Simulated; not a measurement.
**ZrNbCN: what symmetry allows forces and stress to be**

```yaml
crystal:
  lattice:
    - [1.57261, 0.90795, 5.00733]
    - [-1.57261, 0.90795, 5.00733]
    - [0.00000, -1.81590, 5.00733]
  atoms:
    - { symbol: Zr, position: [0.25964, 0.25964, 0.25964] }
    - { symbol: Nb, position: [0.75999, 0.75999, 0.75999] }
    - { symbol: C, position: [0.00961, 0.00961, 0.00961] }
    - { symbol: N, position: [0.47076, 0.47076, 0.47076] }
```

Method: DFT PBEsol, scalar-relativistic, plane waves, PAW.

Cutoff 420 eV; k points 15×15×15 on the computed 4-atom cell (Γ-centred); Gaussian smearing, width 0.10 eV; no spin polarisation.

This distorted cell has space group R3m, with 6 operations.

**Question.** Without a calculation: in which directions can each atom feel a force?

**Answer.** A force must be left unchanged by every operation that keeps its atom in place, so it lies in the space that those operations leave fixed. Atoms that the group maps onto each other feel forces of one size.
```tsv
atom	site symmetry	operations at the site	equivalent to atom	allowed force (Cartesian)
Zr1	3m	6	1	along (0.00, 0.00, 1.00)
Nb2	3m	6	2	along (0.00, 0.00, 1.00)
C3	3m	6	3	along (0.00, 0.00, 1.00)
N4	3m	6	4	along (0.00, 0.00, 1.00)
```

That leaves 4 independent force components of 12, tied by 1 condition that the forces sum to zero, so 3 remain. A relaxation in this cell that keeps the symmetry moves the atoms in these directions alone.

**Question.** And the stress tensor?

**Answer.** It must be invariant under the point group, which leaves 2 independent components: yz, xz, xy vanish; xx = yy.

**Question.** Do the computed values obey this?

**Answer.** Yes. Forces (eV/Å):
```
Zr1  0.000  0.000 -2.340
Nb2  0.000  0.000 -4.150
C3   0.000  0.000 -0.853
N4   0.000  0.000  7.343
```

Stress (GPa, compression positive, xx yy zz yz xz xy): 42.78 42.78 36.65 0.00 0.00 0.00. The program imposes the same operations on density, forces and stress, so this confirms the analysis and is no independent test of the calculation.

Timing: the PBEsol single point behind this (4 atoms in its input) took 22 s of wall time on one thread (processor not recorded). The program was a development build.
